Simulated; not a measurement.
**Calculated 25Mg NMR of the central transition for Yb4Mg3H14**

Cell: a computed structure from the Materials Project (it need not be an observed phase).

Space group P-62m (No. 189); a = 6.2001, c = 6.7802 Å, γ = 120.00°.

```csv
site,Wyckoff,site symmetry,x,y,z
Yb1,2e,3.m,0.0000,0.0000,0.7325
Yb3,2d,-6..,0.6667,0.3333,0.5000
Mg,3f,m2m,0.4410,0.4410,0.0000
H8,6i,..m,0.3861,0.3861,0.7211
H14,3g,m2m,0.7369,0.7369,0.5000
H17,3f,m2m,0.7699,0.7699,0.0000
H20,2c,-6..,0.6667,0.3333,0.0000
```

One atom of each set is listed.

Computed with an electronic-structure code: DFT, r2SCAN, plane waves and PAW, scalar-relativistic, 500 eV cutoff, Γ-centred 5×5×4 k-points, Fermi–Dirac smearing 0.02 eV.

25Mg has I = 5/2 and Q = 199.4 mb (Pyykkö 2018); at 21.1 T its Larmor frequency is ν₀ = 55.0 MHz. Only the quadrupole interaction is simulated: positions count from each site's isotropic chemical shift, and J coupling is left out, as are shift anisotropy and dipolar coupling, which fast spinning averages.

Problem. Give C_Q, η, the quadrupolar product P_Q = |C_Q|(1 + η²/3)^½, the second-order isotropic shift and the breadth of the pattern (fast magic-angle spinning) for each Mg site.

Solution. 

| site | first shell | C_Q (MHz) | η | P_Q (MHz) | δ_QIS (ppm) | breadth (kHz) |
| --- | --- | --- | --- | --- | --- | --- |
| Mg | 7 H at 1.83–2.37 Å | 8.15 | 0.34 | 8.31 | -137 | 17.3 |

δ_QIS = −(ν_Q²/30ν₀²)[I(I+1) − 3/4](1 + η²/3) × 10⁶ ppm with ν_Q = 3|C_Q|/[2I(2I−1)]; it falls as 1/B₀² in ppm, and the breadth as 1/B₀ in kHz.

The broadest static pattern spans 49 kHz. The table holds for spinning faster than that; slower spinning leaves sidebands.

The run took 1.7 min of wall time (1.7 min of CPU time) and 0.99 GiB at its peak, on 1 thread of Arm Neoverse V2 (aarch64; 8 cores open to the job, memory cap 2.5 GiB, no GPU), a shared host with a load of 0.4 a core.
